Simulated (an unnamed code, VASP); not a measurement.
# Two plane-wave programs on YN

```
CELL_PARAMETERS angstrom
0.00000 2.43850 2.43850
2.43850 0.00000 2.43850
2.43850 2.43850 0.00000
ATOMIC_POSITIONS crystal
Y 0.00000 0.00000 0.00000
N 0.48462 0.48462 0.51538
```

Change from the starting cell: all N atoms moved +0.075 Å, as atom 2 towards its neighbour atom 1 (Y) at 2.438 Å.

Alike in both runs: task single point; functional PBE; k mesh 12 × 12 × 12; occupations gaussian, width 0.03 eV; no spin polarisation.

```csv
,VASP,unnamed code
version,VASP 6.6.1,unnamed code
potentials or method,"VASP PAW PBE potentials, release 64 (Y_sv, N)","scalar-relativistic, plane waves, PAW"
plane-wave cutoff (eV),520,420
valence electrons in the cell,16,16
```

```csv
,VASP,unnamed code,unnamed code less VASP
gap on the k mesh at the Fermi level (eV),0.22,0.22,+0.003
least direct gap on the mesh (eV),0.56,0.57,+0.004
pressure (GPa),2.9,3.1,+0.17
largest component of the traceless stress (GPa),0.81,0.82,+0.004
rms of the force components (eV/Å),0.089,0.090,+0.0006
```

Atom by atom the forces differ by 0.001 eV/Å (rms over components). With one functional, cell and mesh, what is left measures potentials, basis and numerics.

A k mesh can miss the band edges.
